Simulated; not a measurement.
LiCu2P2:

```
Cu P Li
1.0
    -1.94350    1.94350    4.77500
     1.94350   -1.94350    4.77500
     1.94350    1.94350   -4.77500
Cu P Li
2 2 1
Direct
  0.25000 0.75000 0.50000
  0.75000 0.25000 0.50000
  0.61200 0.61200 0.00000
  0.38800 0.38800 0.00000
  0.00000 0.00000 0.00000
```

Base run:

| Item | Value |
| --- | --- |
| Program | unnamed code |
| Functional | r2SCAN |
| Potentials or basis | built-in PAW |
| Cutoff | 500 eV (not typed: the program's choice for these potentials) |
| k mesh | 10 × 10 × 10 |
| Occupations | fermi-dirac, width 0.05 eV |
| Spin | no spin polarisation |
| Hubbard terms | Cu d U = 4 eV |

Its results: band gap on the k mesh none (metal or under the smearing width); pressure -0.9 GPa; largest force 0.142 eV/Å.

Q: The run is repeated on the same cell with these changes: hubbard terms from Cu d U = 4 eV to Cu d U = 8 eV. What comes out?

A: Band gap on the k mesh none (metal or under the smearing width); pressure 0.6 GPa; largest force 0.517 eV/Å.

Caveats: U without spin polarisation on a metal has little footing; the PAW data sets come from PBE, with cores solved anew for the run's functional, which leaves a small shift of forces and pressure; the U is typed as a test and isn't derived for this compound.

Of two timed runs behind this (r2SCAN+U band structure; inputs of 5 atoms), the shorter took 17 s of wall time and the longer 23 s, on 2 threads of Intel Xeon 6975P-C (Granite Rapids). Launch command: `dft run input.yaml --threads 2 --pin off --max-ram 5632MiB --backend cpu --events-out ev --progress --plain --runs-dir out`. The hosts were shared, and the program was a development build.
